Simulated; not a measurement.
# Mo2N: strong compression

Aim: compress Mo2N step by step, far beyond the usual range, and follow pressure and electronic structure. The runs shown use LAPW and crystal datasets. Companion runs by PAW are cited. Its runs: the reference run (LAPW); volume scaled by 1 (crystal datasets); volume scaled by 0.85 (LAPW); volume scaled by 0.8 (LAPW); volume scaled by 0.7 (LAPW and crystal datasets).

Method: DFT PBEsol, with the methods named in each step.

### Step 1. The system as given

It takes space group R-3m (No. 166, trigonal). The conventional cell has a = 2.894 Å, b = 2.894 Å, c = 14.876 Å, α = 90.00°, β = 90.00°, γ = 120.00°. Mo (site symmetry 3m) has 3 N at 2.14 Å in its first shell of neighbours. N (site symmetry -3m) has 6 Mo at 2.14 Å in its first shell of neighbours.

Structure file:

```xyz
3
Lattice="1.4471 0.8355 4.9587 -1.4471 0.8355 4.9587 0.0000 -1.6709 4.9587" Properties=species:S:1:pos:R:3 pbc="T T T"
Mo    0.0000    0.0000    3.6221
Mo    0.0000    0.0000   11.2541
N     0.0000    0.0000    0.0000
```

Whether this phase is the stable one at these pressures isn't tested.

Atoms are numbered in the order of the input: Mo1, Mo2, N3.

### Step 2. The reference volume, LAPW

The input, input.yaml:

```yaml
crystal:
  lattice:
    - [1.4470675114, 0.8354648172, 4.9587304139]
    - [-1.4470675114, 0.8354648172, 4.9587304139]
    - [0.0, -1.6709296344, 4.9587304139]
  atoms:
    - { symbol: Mo, position: [0.243481858, 0.243481858, 0.243481858] }
    - { symbol: Mo, position: [0.756518142, 0.756518142, 0.756518142] }
    - { symbol: "N", position: [0.0, 0.0, 0.0] }
kpoints:
  mp_grid: { grid: [15, 15, 15] }
  band_path:
    path:
      - [0.0, 0.0, 0.0]
      - [0.5, 0.5, 0.5]
      - [0.814408848, 0.185591152, 0.5]
      - [0.5, -0.185591152, 0.185591152]
      - [0.5, 0.0, 0.0]
      - [0.0, 0.0, 0.0]
      - [0.342795576, -0.342795576, 0.0]
      - [0.657204424, 0.0, 0.342795576]
      - [0.5, 0.0, 0.5]
    npoints: 14
scf:
  occupations: { method: fermi_dirac, width: 0.05 }
hamiltonian:
  xc: pbesol
  pseudopotentials: { kind: all_electron, lapw: { basis_error: 0.001 } }
output:
  forces: true
  stress: true
  eigenvalues: true
  populations: true
```

Run with:

```
$ dft run input.yaml --threads 1 --pin off --max-ram 3072MiB --backend cpu --events-out ev --progress --plain --runs-dir out
```

Output:

```text
Mo: projections on atomic orbitals take those of the free atom 1s2 2s2 2p6 3s2 3p6 3d10 4s2 4p6 4d5 5s1, of charge +0.00 (hamiltonian.pseudopotentials.projection_atoms)
N: projections on atomic orbitals take those of the free atom 1s2 2s2 2p3, of charge +0.00 (hamiltonian.pseudopotentials.projection_atoms)
LAPW: plane waves up to 9.420 Å⁻¹, error target 1.0e-3 eV per atom; small_component_spin mean_spin; N in spheres of 0.961 Å, 7 of its electrons in bands, Dirac shells []; Mo in spheres of 1.179 Å, 32 of its electrons in bands, Dirac shells []
Engine: dft
Pseudopotentials: kind: all_electron
Pseudopotential: Mo, LAPW, valence charge 32, Koelling and Harmon's equation, gaussian nucleus
Pseudopotential: N, LAPW, valence charge 7, Koelling and Harmon's equation, gaussian nucleus
Functional definition: PBEsol
  exchange = pbesol_x
  correlation = pbesol_c
Crystal: 3 atoms, lattice volume = 35.970 Å³
Basis set: ecut = 338.1025605786777 eV, 501 PW (Γ), FFT grids on a1−a3, a2−a3, a3, exchange–correlation at level 2
Bands: 43, of which v1, the nominal top of the filled ones, is band 36 counted from 1 (35 counted from 0)
Symmetry: 12 space group operations
Space group: R-3m (ITA 166), of the structure as read, at distance tolerance 3.3e-5 Å
k-points: 344 of 3375
Non-local potential: Mo, projectors of the file, none
Non-local potential: N, projectors of the file, none
Initial density: superposition of atomic densities (chi_scale 0.1, normalization cell, long waves kept (reshape's long-wave potential 0.11 eV rms))
Initial wavefunctions: plane waves of lowest kinetic energy (no species holds an atomic orbital)
Functional: x = pbesol(κ = 0.804, μ = 0.12345679012345678), c = pbesol(β = 0.046)
iter 1 solved again at ethr=9.66e-3 eV; its pass at ethr=1.00e-1 eV (dr2=6.86e0 eV) is discarded
SCF iter   1: F=—  HF=-221727.639056 eV  |F-HF|=—  |Δ(HF+E_count)|=         —  Δρ=1.32e-1  dr2=6.86e0  ethr=9.66e-3  ⟨swp⟩=2.0  Hψ=96322  notcnv=0
preconditioner: auto → Kerker (q_TF=auto, 3.056 Å⁻¹)  [metal: Δε(μ)=0.002 eV  Ē_g=10.090 eV  σ=0.050 eV  W_gap=0.01  n_scr=22 (ndim 8)  ℏωp=25.5 eV  f_vac=0.000  D(μ)=2.64/eV (n_scr^D=28)]
SCF iter   2: F=—  HF=-221724.664327 eV  |F-HF|=—  |Δ(HF+E_count)|=    2.97e0  Δρ=3.36e-2  dr2=7.13e-1  ethr=9.66e-3  ⟨swp⟩=2.6  Hψ=40475  notcnv=0
SCF iter   3: F=—  HF=-221724.458695 eV  |F-HF|=—  |Δ(HF+E_count)|=   2.06e-1  Δρ=3.50e-2  dr2=5.28e-1  ethr=1.00e-3  ⟨swp⟩=2.1  Hψ=46807  notcnv=0
SCF iter   4: F=—  HF=-221724.360232 eV  |F-HF|=—  |Δ(HF+E_count)|=         —  Δρ=1.15e-2  dr2=7.20e-2  ethr=7.44e-4  ⟨swp⟩=2.0  Hψ=41843  notcnv=0
the basis was enlarged: its passes take 413.5 KiB over the memory plan, 1 of 1 planned eigensolver slots
iter 5 solved again at ethr=6.76e-6 eV; its pass at ethr=1.01e-4 eV (dr2=4.80e-3 eV) is discarded
SCF iter   5: F=—  HF=-221724.354238 eV  |F-HF|=—  |Δ(HF+E_count)|=   5.99e-3  Δρ=2.90e-3  dr2=4.78e-3  ethr=6.76e-6  ⟨swp⟩=2.0  Hψ=75860  notcnv=0
SCF iter   6: F=—  HF=-221724.352158 eV  |F-HF|=—  |Δ(HF+E_count)|=   2.08e-3  Δρ=9.12e-4  dr2=4.15e-4  ethr=6.74e-6  ⟨swp⟩=2.0  Hψ=44385  notcnv=0
SCF iter   7: F=—  HF=-221724.352040 eV  |F-HF|=—  |Δ(HF+E_count)|=   1.17e-4  Δρ=3.06e-4  dr2=3.12e-5  ethr=5.84e-7  ⟨swp⟩=2.0  Hψ=44402  notcnv=0
SCF iter   8: F=—  HF=-221724.352025 eV  |F-HF|=—  |Δ(HF+E_count)|=   1.52e-5  Δρ=9.96e-5  dr2=7.90e-6  ethr=4.40e-8  ⟨swp⟩=2.3  Hψ=44537  notcnv=0
SCF iter   9: F=—  HF=-221724.352024 eV  |F-HF|=—  |Δ(HF+E_count)|=   1.27e-6  Δρ=5.50e-5  dr2=2.02e-6  ethr=1.11e-8  ⟨swp⟩=2.0  Hψ=44389  notcnv=0
SCF iter  10: F=-221724.352023 eV  HF=-221724.352023 eV  |F-HF|=4.36e-8  |Δ(HF+E_count)|=   6.60e-7  Δρ=9.57e-6  dr2=5.18e-8  ethr=2.85e-9  ⟨swp⟩=2.0  Hψ=44389  notcnv=0
SCF 1 converged in 10 iterations: F = -221724.352023 eV  dr2 = 5.18e-8
NSCF: frozen V_eff on 113 k-points
SCF converged after 10 iterations
Free energy (F): -221724.352023 eV
Harris-Foulkes:  -221724.352023 eV  (|F-HF|=4.36e-8)
Internal energy: -221724.337560 eV  (E = F + TS)
E sigma→0 (E₀):  -221724.344791 eV
Entropy (-TS):   -0.014464 eV (-4.821 meV/atom)
Fermi energy:    22.692908 eV
--- Per-component energies (eV) ---
  E_band       = -10664.103801
  E_kinetic    = 229692.405595
  E_xc         = -6805.586318
  E_electrostatic = -444611.156837  (all electrons and nuclei)
  E_smearing   = -0.014464  (= −TS)
  E_closure    = 0.000000  (closes the sum)
  E_atoms      = -221691.097710  (free atoms, spherical and without spin; not in F)
  Σ components = -221724.352023   (vs F -221724.352023, Δ=0.00e0)
  Basis errors (estimates in eV, not in F): energy 3.9e-4 per atom: plane waves 3.5e-4 (1.9e-4 summed), levels above the bands 1.3e-86, relativity 2.1e-8, radial functions 4.4e-5, core shells 8.7e-11; eigenvalues (radial functions only) 1.6e-6; not estimated: angular momenta, meshes, grids; target (lapw.basis_error) 1.0e-3; muffin-tin radii N 0.961 Å, Mo 1.179 Å
--- Forces (eV/Å), atoms counted from 1 ---
  atom   1  Mo     0.00000000     0.00000000     0.00736189
  atom   2  Mo    -0.00000000    -0.00000000    -0.00736189
  atom   3  N      0.00000000     0.00000000     0.00000000
  max |Σ_I F_I| component: 1.16e-18 eV/Å
--- Stress (GPa, compression-positive) ---
       -6.479640       0.000000       0.000000
        0.000000      -6.479640       0.000000
        0.000000       0.000000      -6.589642
  P = ⅓ Tr σ = -6.5163 GPa (-65.163 kbar)
--- Band table (eV; the first three rows and the last of 344) ---
  k-point 0: bands = ["-450.1647", "-450.1647", "-354.0068", "-353.1341", "-353.1341", "-353.1341", "-353.1341", "-353.1274", "-353.1274", "-195.3089", "-195.3089", "-195.3089", "-195.3089", "-195.2890", "-195.2890", "-195.2890", "-195.2890", "-195.2815", "-195.2815", "-38.6923", "-38.5470", "-13.3112", "-12.3467", "-12.3467", "-12.3289", "-12.2379", "-12.2379", "5.8828", "14.8842", "17.4401", "17.4401", "18.7163", "20.9316", "21.1762", "21.1762", "22.4113", "23.1265", "23.1265", "23.7032", "23.7032", "26.3881", "26.3881", "29.2760"]
  k-point 1: bands = ["-450.1647", "-450.1647", "-354.0068", "-353.1341", "-353.1341", "-353.1341", "-353.1341", "-353.1274", "-353.1274", "-195.3089", "-195.3089", "-195.3089", "-195.3089", "-195.2890", "-195.2890", "-195.2890", "-195.2890", "-195.2815", "-195.2815", "-38.6856", "-38.5434", "-13.2939", "-12.3991", "-12.3552", "-12.3184", "-12.2801", "-12.2472", "5.9293", "14.9795", "17.1643", "17.4548", "18.9223", "20.9797", "21.0691", "21.2717", "21.9465", "23.0674", "23.2578", "23.7969", "23.9762", "26.2592", "26.4547", "29.7432"]
  k-point 2: bands = ["-450.1647", "-450.1647", "-354.0068", "-353.1341", "-353.1341", "-353.1341", "-353.1341", "-353.1274", "-353.1274", "-195.3089", "-195.3089", "-195.3089", "-195.3089", "-195.2890", "-195.2890", "-195.2890", "-195.2890", "-195.2815", "-195.2815", "-38.6666", "-38.5334", "-13.2437", "-12.5114", "-12.3986", "-12.3790", "-12.3246", "-12.2734", "6.0559", "15.2325", "16.6473", "17.4840", "19.2254", "20.6652", "21.1342", "21.3323", "21.5334", "23.0602", "23.2304", "23.9314", "24.6588", "26.1269", "26.6634", "30.8154"]
  k-point 343: bands = ["-450.1647", "-450.1647", "-354.0068", "-353.1341", "-353.1341", "-353.1341", "-353.1341", "-353.1274", "-353.1274", "-195.3089", "-195.3089", "-195.3089", "-195.3089", "-195.2890", "-195.2890", "-195.2890", "-195.2890", "-195.2815", "-195.2815", "-38.6501", "-38.5797", "-12.9427", "-12.7298", "-12.3579", "-12.3402", "-12.2888", "-12.2626", "6.1119", "14.6929", "17.4878", "17.6454", "18.7427", "20.3801", "20.9627", "21.3540", "22.1805", "22.2982", "23.3725", "23.8413", "24.2178", "26.5740", "26.7709", "27.4767"]
--- Löwdin populations: 3 sites ---
  site symbol       q [e]
     0     Mo     41.6228
     1     Mo     41.6228
     2      N      7.6009
  spilling = 0.001686 (of n_electrons = 91.000000)
```

Run time: 1.7 min. Hardware: 1 thread of Intel Xeon 6975P-C (Granite Rapids), shared host; peak memory 1.5 GiB.

Result: pressure -6.52 GPa; no gap; largest force 0.007 eV/Å.

At the corners of the path (eV, zero at the Fermi level):

| point | band 32 | band 33 | band 34 | band 35 | band 36 | band 37 | band 38 |
| --- | --- | --- | --- | --- | --- | --- | --- |
| Γ | -3.98 | -1.76 | -1.52 | -1.52 | -0.28 | 0.43 | 0.43 |
| T | -4.04 | -2.01 | -1.47 | -1.47 | -0.37 | -0.37 | 0.44 |
| H2 | -3.09 | -2.71 | -2.11 | -0.46 | 0.45 | 2.10 | 2.11 |
| H0 | -3.09 | -2.71 | -2.11 | -0.46 | 0.45 | 2.10 | 2.11 |
| L | -4.20 | -2.96 | -1.29 | -1.01 | -0.41 | 2.71 | 2.84 |
| Γ | -3.98 | -1.76 | -1.52 | -1.52 | -0.28 | 0.43 | 0.43 |
| S0 | -3.19 | -2.54 | -2.20 | -0.54 | 0.48 | 2.05 | 2.09 |
| S2 | -3.19 | -2.54 | -2.20 | -0.54 | 0.48 | 2.05 | 2.09 |
| F | -4.89 | -2.72 | -0.79 | 0.23 | 1.53 | 2.10 | 2.97 |

### Step 3. Volume scaled by 1, crystal datasets

The input, input.yaml:

```yaml
crystal:
  lattice:
    - [1.4470675114, 0.8354648172, 4.9587304139]
    - [-1.4470675114, 0.8354648172, 4.9587304139]
    - [0.0, -1.6709296344, 4.9587304139]
  atoms:
    - { symbol: Mo, position: [0.243481858, 0.243481858, 0.243481858] }
    - { symbol: Mo, position: [0.756518142, 0.756518142, 0.756518142] }
    - { symbol: "N", position: [0.0, 0.0, 0.0] }
kpoints:
  mp_grid: { grid: [15, 15, 15] }
scf:
  occupations: { method: fermi_dirac, width: 0.05 }
hamiltonian:
  xc: pbesol
  pseudopotentials: { kind: all_electron, datasets: crystal }
output:
  forces: true
  stress: true
  eigenvalues: true
  efg: { contact_densities: true }
```

Run with:

```
$ dft run input.yaml --threads 1 --pin off --max-ram 3072MiB --backend cpu --events-out ev --progress --plain --runs-dir out
```

Output (excerpt; [...] marks lines left out):

```text
[...]
band count auto-derived: 25 (N_el = 33.0; filled up to band 17; 21 by the electrons, moments and atoms)
Mo: output.efg is read without spin–orbit coupling, which moves field gradients at and beside such atoms by some per cent and up to a factor of two; PAW files take it under magnetization.noncollinear and magnetization.spin_orbit
[...]
Pseudopotentials: kind: all_electron
Pseudopotential: Mo, paw, valence charge 14, recommended cutoff 380 eV (normal), Koelling and Harmon's equation, gaussian nucleus
Pseudopotential: N, paw, valence charge 5, recommended cutoff 380 eV (normal), Koelling and Harmon's equation, gaussian nucleus
Functional definition: PBEsol
[...]
Crystal: 3 atoms, lattice volume = 35.970 Å³
Basis set: ecut = 380 eV, 615 PW (Γ), FFT grids on a1−a3, a2−a3, a3, exchange–correlation on 40×40×72 points (8 copies of the dense FFT grid, shifted against one another)
[...]
  atom   2  Mo     0.00000000     0.00000000    -0.00742328
  atom   3  N      0.00000000     0.00000000     0.00000000
[...]
--- Stress (GPa, compression-positive) ---
       -6.479620       0.000000       0.000000
        0.000000      -6.479620       0.000000
       -0.000000       0.000000      -6.588868
  P = ⅓ Tr σ = -6.5160 GPa (-65.160 kbar)
--- PAW observables at the nuclei: V_zz in 10²¹ V/m², potentials from the cell's mean, atoms counted from 1 ---
  atom   1  Mo V_zz =    -2.043394   η = 0.0000   by run symmetry: allowed
            electrostatic potential = -6360.134579 V   contact ρ = 594359.182633 e/Å³
  atom   2  Mo V_zz =    -2.043394   η = 0.0000   by run symmetry: allowed
            electrostatic potential = -6360.134579 V   contact ρ = 594359.182633 e/Å³
  atom   3  N  V_zz =    -0.483792   η = 0.0000   by run symmetry: allowed
            electrostatic potential = -525.152795 V   contact ρ = 1404.997590 e/Å³
--- Band table (eV; the first three rows and the last of 344) ---
[... band rows left out ...]
[...]
```

Wall time 37 s (1 thread of Intel Xeon 6975P-C (Granite Rapids), shared host); peak memory 1.3 GiB.

Result: pressure -6.52 GPa; no gap; largest force 0.007 eV/Å; Vzz Mo1 -2.04 (η = 0.00), N3 -0.48 (η = 0.00) (10²¹ V/m²).

### Step 4. Volume scaled by 0.85, LAPW

The input, input.yaml:

```yaml
crystal:
  lattice:
    - [1.3675163286, 0.7895359204, 4.7195649673]
    - [-1.3675163286, 0.7895359204, 4.7195649673]
    - [0.0, -1.5790718409, 4.7195649673]
  atoms:
    - { symbol: Mo, position: [0.2419487553, 0.2419487553, 0.2419487553] }
    - { symbol: Mo, position: [0.7580512447, 0.7580512447, 0.7580512447] }
    - { symbol: "N", position: [0.0, 0.0, 0.0] }
kpoints:
  mp_grid: { grid: [15, 15, 15] }
  band_path:
    path:
      - [0.0, 0.0, 0.0]
      - [0.5, 0.5, 0.5]
      - [0.8146760421, 0.1853239579, 0.5]
      - [0.5, -0.1853239579, 0.1853239579]
      - [0.5, 0.0, 0.0]
      - [0.0, 0.0, 0.0]
      - [0.3426619789, -0.3426619789, 0.0]
      - [0.6573380211, 0.0, 0.3426619789]
      - [0.5, 0.0, 0.5]
    npoints: 6
scf:
  occupations: { method: fermi_dirac, width: 0.05 }
hamiltonian:
  xc: pbesol
  pseudopotentials: { kind: all_electron, lapw: { basis_error: 0.001 } }
output:
  forces: true
  stress: true
  eigenvalues: true
  populations: true
```

Run with:

```
$ dft run input.yaml --threads 1 --pin off --max-ram 3072MiB --backend cpu --events-out ev --progress --plain --runs-dir out
```

Output (excerpt; [...] marks lines left out):

```text
Mo: projections on atomic orbitals take those of the free atom 1s2 2s2 2p6 3s2 3p6 3d10 4s2 4p6 4d5 5s1, of charge +0.00 (hamiltonian.pseudopotentials.projection_atoms)
N: projections on atomic orbitals take those of the free atom 1s2 2s2 2p3, of charge +0.00 (hamiltonian.pseudopotentials.projection_atoms)
LAPW: plane waves up to 9.860 Å⁻¹, error target 1.0e-3 eV per atom; small_component_spin mean_spin; N in spheres of 0.917 Å, 7 of its electrons in bands, Dirac shells []; Mo in spheres of 1.125 Å, 32 of its electrons in bands, Dirac shells []
[...]
Pseudopotentials: kind: all_electron
Pseudopotential: Mo, LAPW, valence charge 32, Koelling and Harmon's equation, gaussian nucleus
Pseudopotential: N, LAPW, valence charge 7, Koelling and Harmon's equation, gaussian nucleus
Functional definition: PBEsol
[...]
Crystal: 3 atoms, lattice volume = 30.574 Å³
[...]
NSCF: frozen V_eff on 49 k-points
SCF converged after 10 iterations
Free energy (F): -221723.548096 eV
[...]
E sigma→0 (E₀):  -221723.541631 eV
Entropy (-TS):   -0.012930 eV (-4.310 meV/atom)
Fermi energy:    27.212993 eV
[...]
--- Forces (eV/Å), atoms counted from 1 ---
  atom   1  Mo     0.00000000     0.00000000    -0.00718044
  atom   2  Mo     0.00000000    -0.00000000     0.00718044
  atom   3  N     -0.00000000    -0.00000000    -0.00000000
[...]
--- Stress (GPa, compression-positive) ---
       63.825509       0.000000       0.000000
        0.000000      63.825509       0.000000
        0.000000       0.000000      63.714061
  P = ⅓ Tr σ = 63.7884 GPa (637.884 kbar)
--- Band table (eV; the first three rows and the last of 344) ---
[...]
--- Löwdin populations: 3 sites ---
  site symbol       q [e]
     0     Mo     41.6624
     1     Mo     41.6624
     2      N      7.5358
  spilling = 0.001531 (of n_electrons = 91.000000)
```

Run time: 98 s. Hardware: 1 thread of Intel Xeon 6975P-C (Granite Rapids), shared host; peak memory 1.5 GiB.

Result: pressure 63.79 GPa; no gap; largest force 0.007 eV/Å.

### Step 5. Volume scaled by 0.8, LAPW

The input, input.yaml:

```yaml
crystal:
  lattice:
    - [1.3384702488, 0.7727661585, 4.6368241621]
    - [-1.3384702488, 0.7727661585, 4.6368241621]
    - [0.0, -1.5455323169, 4.6368241621]
  atoms:
    - { symbol: Mo, position: [0.2414236426, 0.2414236426, 0.2414236426] }
    - { symbol: Mo, position: [0.7585763574, 0.7585763574, 0.7585763574] }
    - { symbol: "N", position: [0.0, 0.0, 0.0] }
kpoints:
  mp_grid: { grid: [15, 15, 15] }
  band_path:
    path:
      - [0.0, 0.0, 0.0]
      - [0.5, 0.5, 0.5]
      - [0.8148166296, 0.1851833704, 0.5]
      - [0.5, -0.1851833704, 0.1851833704]
      - [0.5, 0.0, 0.0]
      - [0.0, 0.0, 0.0]
      - [0.3425916852, -0.3425916852, 0.0]
      - [0.6574083148, 0.0, 0.3425916852]
      - [0.5, 0.0, 0.5]
    npoints: 6
scf:
  occupations: { method: fermi_dirac, width: 0.05 }
hamiltonian:
  xc: pbesol
  pseudopotentials: { kind: all_electron, lapw: { basis_error: 0.001 } }
output:
  forces: true
  stress: true
  eigenvalues: true
  populations: true
```

Run with:

```
$ dft run input.yaml --threads 1 --pin off --max-ram 3072MiB --backend cpu --events-out ev --progress --plain --runs-dir out
```

Output (excerpt; [...] marks lines left out):

```text
Mo: projections on atomic orbitals take those of the free atom 1s2 2s2 2p6 3s2 3p6 3d10 4s2 4p6 4d5 5s1, of charge +0.00 (hamiltonian.pseudopotentials.projection_atoms)
N: projections on atomic orbitals take those of the free atom 1s2 2s2 2p3, of charge +0.00 (hamiltonian.pseudopotentials.projection_atoms)
LAPW: plane waves up to 10.029 Å⁻¹, error target 1.0e-3 eV per atom; small_component_spin mean_spin; N in spheres of 0.901 Å, 7 of its electrons in bands, Dirac shells []; Mo in spheres of 1.105 Å, 32 of its electrons in bands, Dirac shells []
[...]
Pseudopotentials: kind: all_electron
Pseudopotential: Mo, LAPW, valence charge 32, Koelling and Harmon's equation, gaussian nucleus
Pseudopotential: N, LAPW, valence charge 7, Koelling and Harmon's equation, gaussian nucleus
Functional definition: PBEsol
[...]
Crystal: 3 atoms, lattice volume = 28.776 Å³
[...]
NSCF: frozen V_eff on 49 k-points
SCF converged after 13 iterations
Free energy (F): -221722.620268 eV
[...]
E sigma→0 (E₀):  -221722.614212 eV
Entropy (-TS):   -0.012113 eV (-4.038 meV/atom)
Fermi energy:    29.073613 eV
[...]
--- Forces (eV/Å), atoms counted from 1 ---
  atom   1  Mo     0.00000000    -0.00000000    -0.00127081
  atom   2  Mo     0.00000000     0.00000000     0.00127081
  atom   3  N      0.00000000     0.00000000     0.00000000
[...]
--- Stress (GPa, compression-positive) ---
      103.369385       0.000000       0.000000
        0.000000     103.369385      -0.000000
        0.000000      -0.000000     103.256338
  P = ⅓ Tr σ = 103.3317 GPa (1033.317 kbar)
--- Band table (eV; the first three rows and the last of 344) ---
[...]
--- Löwdin populations: 3 sites ---
  site symbol       q [e]
     0     Mo     41.6789
     1     Mo     41.6789
     2      N      7.5071
  spilling = 0.001485 (of n_electrons = 91.000000)
```

Wall time 2 min (1 thread of Intel Xeon 6975P-C (Granite Rapids), shared host); peak memory 1.5 GiB.

This run gives: pressure 103.33 GPa; no gap.

(Continued in part 2 of 2.)
